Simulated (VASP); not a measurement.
CuPd:

```
Cu Pd
1.0
     2.98800    0.00000    0.00000
     0.00000    2.98800    0.00000
     0.00000    0.00000    2.98800
Cu Pd
1 1
Cartesian
  0.0000 0.0000 0.0000
  1.4940 1.4940 1.4940
```

Base run:

```yaml
Program: VASP 6.6.1
Functional: PBE
Potentials_or_basis: VASP PAW PBE potentials, release 64 (Cu, Pd)
Cutoff: 520 eV
k_mesh: 6 × 6 × 6
Occupations: gaussian, width 0.1 eV
Spin: no spin polarisation
```

Its results: band gap on the k mesh none (metal or under the smearing width); pressure 4.9 GPa.

Problem. The run is repeated on the same cell with these changes: further incar settings from ALGO = Normal; EDIFF = 1e-06; NBANDS = 18 to ALGO = Normal; EDIFF = 1e-07; NBANDS = 18; dispersion from none to D3(BJ). What comes out?

Solution. Band gap on the k mesh none (metal or under the smearing width); pressure -2.9 GPa.

Caveats: pairwise dispersion overbinds metals, which lowers pressure and volume (some runs).

Wall times with 2 atoms in the input: PBE single point, 6.4 s; PBE+D3(BJ) single point, 7.5 s. They ran on one MPI rank of AMD EPYC 9R45 (Zen 5). Launch command: `mpirun -np 1 vasp_std > vasp.out`. This isn't a like-for-like benchmark. The hosts were shared with other jobs.
